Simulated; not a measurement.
## HfAu2: pressure against volume

HfAu2, I4/mmm, a = 3.579 Å, c = 8.787 Å. The structure is a Materials Project entry; whether it is the stable form wasn't checked. The program: PBE, PAW, 420 eV, Γ-centred 16×16×16 mesh on 3 atoms, Gaussian smearing 0.10 eV; no spin polarisation. Shape and atoms are relaxed at each volume; pressure is positive in compression.

```
V (Å³/atom) P (GPa)
     16.510    26.78
     17.073    18.15
     17.636        ?
     18.199     4.95
     18.762    -0.04
     19.324    -4.18
     19.887    -7.62
     20.638   -11.30
```

Problem. Take V0 = 18.762 Å³/atom, count pressures from its P0 = -0.04 GPa, fit the third-order Birch–Murnaghan form to the other rows, and predict the missing pressure.

Solution. With the Eulerian strain f = ½[(V0/V)^(2/3) − 1] and y = (P − P0)/[3f(1 + 2f)^(5/2)], the form is the line y = B0 + 1.5 B0 (B0′ − 4) f. Rows (f, y): 0.04449, 162.4; 0.03245, 159.7; 0.01026, 154.1; -0.00974, 148.8; -0.01904, 146.2; -0.03078, 142.9. Means f = 0.004607, y = 152.35; Σ(Δf)² = 0.004415, ΣΔfΔy = 1.146; the slope is their ratio. y = 151.2 + 259.6 f GPa, so B0 = 151.2 GPa and B0′ = 4 + 2 × (259.6)/(3 × 151.2) = 5.14. At V = 17.636, f = 0.02106, y = 156.67 and P = 10.93 GPa. The run gave 10.96 GPa, so the fit is 0.03 GPa too low, within twice the rms miss on the fitted rows (0.03 GPa).

Spin–orbit coupling is left out, which can shift energies with elements as heavy as these.

Wall-clock times with 3 atoms in the input, where recorded: PBE cell relaxation, 1.7 min on one thread of Intel Xeon 6975P-C (Granite Rapids); PBE fixed-volume relaxation (7 runs), 2.4 to 3.7 min each on one thread (processor not recorded). The times give a sense of scale, and aren't a controlled comparison. Some hosts were shared, so the times are rough. The program was a development build.
